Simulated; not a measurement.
PbI2: the effect of functional

The system is PbI2.

```
Pb I
1.0
     4.52443    0.00000    0.00000
    -2.26221    3.91827    0.00000
     0.00000    0.00000    6.93017
Pb I
1 2
Direct
  0.00000 0.00000 0.00000
  0.66667 0.33333 0.73500
  0.33333 0.66667 0.26500
```

The cell isn't the ideal one: volume scaled by 0.98.

Alike in all runs:

```yaml
Program: an electronic-structure code
Task: single point
Potentials_or_basis: all-electron LAPW, scalar-relativistic
Basis_error_allowed: 0.002 eV/atom
k_mesh: 7 × 7 × 4
Occupations: fermi-dirac, width 0.05 eV
Spin: no spin polarisation
```

**Question.** One run gave: gap on the mesh 2.09 eV; pressure 0.6 GPa; largest force 0.11 eV/Å. Which functional did it use?
A. LDA
B. PBEsol
C. r2SCAN

**Answer.** B.

```csv
functional,cutoff,gap on the mesh (eV),pressure (GPa),largest force (eV/Å)
LDA,167 eV (chosen from the basis error),2.02,-0.5,0.03
PBEsol,166 eV (chosen from the basis error),2.09,0.6,0.11
r2SCAN,166 eV (chosen from the basis error),2.59,2.0,0.23
```

Caveats: spin-orbit coupling is left out, which as a rule narrows the gap of such compounds by several tenths of an eV; an odd mesh through Γ misses points on the zone boundary, where band edges often lie; this functional lacks dispersion, which binds the layers, so the pressure and a relaxed spacing across them are unreliable (some runs).

Wall time of the runs with 3 atoms in the input: LDA single point, 16 s; PBEsol single point, 17 s; r2SCAN single point, 19 s. They ran on 2 threads of AMD EPYC 7R43 (Zen 3). Launch command: `dft run input.yaml --threads 2 --pin off --max-ram 6144MiB --backend cpu --events-out ev --progress --plain --runs-dir out`. This isn't a like-for-like benchmark. The hosts were shared with other jobs. The program was a development build.
